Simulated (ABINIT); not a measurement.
SnS:

```
Sn S
1.0
     0.00000    3.26514    3.26514
     3.26514    0.00000    3.26514
     3.26514    3.26514    0.00000
Sn S
1 1
Direct
  0.00000 0.00000 0.00000
  0.25000 0.25000 0.25000
```

Measurements of this composition are mostly on another form, of space group No. 62.

Base run:

| Quantity | Value |
| --- | --- |
| Program | ABINIT 10.8.3 (patched build) |
| Functional | LDA |
| Potentials or basis | JTH PAW PBE v2.0 |
| Cutoff | 707 eV |
| k mesh | 7 × 7 × 7 |
| Occupations | fermi-dirac, width 0.05 eV |
| Spin | no spin polarisation |

Its results: band gap on the k mesh 0.29 eV, indirect (least direct gap 0.71 eV); pressure -3.1 GPa.

**Question.** The run is repeated on the same cell with these changes: functional from LDA to AM05. What comes out?

**Answer.** Band gap on the k mesh 0.42 eV, indirect (least direct gap 0.82 eV); pressure -1.4 GPa.

AM05 binds less tightly than LDA, so the same cell stands under more pressure.

Caveats: the PAW data sets were made with another functional, which shifts forces and pressure a little; spin-orbit coupling is left out, which moves the levels of the heavy elements; the mesh misses the band edges, which the band path finds closer together.

Wall time of the runs with 2 atoms in the input: LDA band structure, 2.6 min; AM05 band structure, 2.8 min. They ran on one thread of Arm Neoverse V1. Launch command: `abinit run.abi > log 2>&1`. This isn't a like-for-like benchmark. The hosts were shared with other jobs.
